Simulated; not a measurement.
Superlattices of relaxed bulk TaC (Fm-3m, 11.20 Å³/atom, gap on the mesh 0.00 eV) and TaN in the same structure; m/n counts planes of the exchanged element, first for TaC. Cell and atoms are relaxed, and the formation energy counts from both relaxed end members.

Theory: DFT PBE, scalar-relativistic, plane waves, PAW.

Cutoff 420 eV; k points 12×8×4 on the computed 16-atom cell (Γ-centred); Gaussian smearing, width 0.10 eV; no spin polarisation.

Start (4/4 along [110]):

```
CELL_PARAMETERS angstrom
3.14396 0.00000 0.00000
0.00000 4.44623 0.00000
0.00000 0.00000 12.57583
ATOMIC_POSITIONS crystal
Ta 0.00000 0.00000 0.00000
Ta 0.50000 0.50000 0.12500
C 0.00000 0.50000 0.00000
C 0.50000 0.00000 0.12500
Ta 0.00000 0.00000 0.25000
Ta 0.50000 0.50000 0.37500
C 0.00000 0.50000 0.25000
C 0.50000 0.00000 0.37500
Ta 0.00000 0.00000 0.50000
Ta 0.50000 0.50000 0.62500
N 0.00000 0.50000 0.50000
N 0.50000 0.00000 0.62500
Ta 0.00000 0.00000 0.75000
Ta 0.50000 0.50000 0.87500
N 0.00000 0.50000 0.75000
N 0.50000 0.00000 0.87500
```

Task: Give the relaxed structure and its energy.

Result: The free energy falls by 10 meV/atom.

* formation energy (meV/atom): -18.0
* volume (Å³/atom): 11.02
* gap on the mesh (eV): 0

Relaxed structure:
```yaml
crystal:
  lattice:
    - [3.14028, 0.00000, 0.00000]
    - [0.00000, 4.42576, 0.00000]
    - [0.00000, 0.00000, 12.69138]
  atoms:
    - { symbol: Ta, position: [0.00000, 0.00000, 0.00175] }
    - { symbol: Ta, position: [0.50000, 0.50000, 0.12280] }
    - { symbol: C, position: [0.00000, 0.50000, 0.00026] }
    - { symbol: C, position: [0.50000, 0.00000, 0.12542] }
    - { symbol: Ta, position: [0.00000, 0.00000, 0.25220] }
    - { symbol: Ta, position: [0.50000, 0.50000, 0.37325] }
    - { symbol: C, position: [0.00000, 0.50000, 0.24958] }
    - { symbol: C, position: [0.50000, 0.00000, 0.37474] }
    - { symbol: Ta, position: [0.00000, 0.00000, 0.49246] }
    - { symbol: Ta, position: [0.50000, 0.50000, 0.63357] }
    - { symbol: N, position: [0.00000, 0.50000, 0.50689] }
    - { symbol: N, position: [0.50000, 0.00000, 0.61871] }
    - { symbol: Ta, position: [0.00000, 0.00000, 0.74143] }
    - { symbol: Ta, position: [0.50000, 0.50000, 0.88254] }
    - { symbol: N, position: [0.00000, 0.50000, 0.75629] }
    - { symbol: N, position: [0.50000, 0.00000, 0.86811] }
```

Spin-orbit coupling is left out, which matters for the bands of heavy elements.

Small energy differences in metals hang on the k mesh (about 10 mJ/m² or 1 to 2 meV/atom on the mesh of the relaxation).

It took 12 min on 2 threads of Arm Neoverse V1, with other jobs on the host, peak memory 1.3 GiB.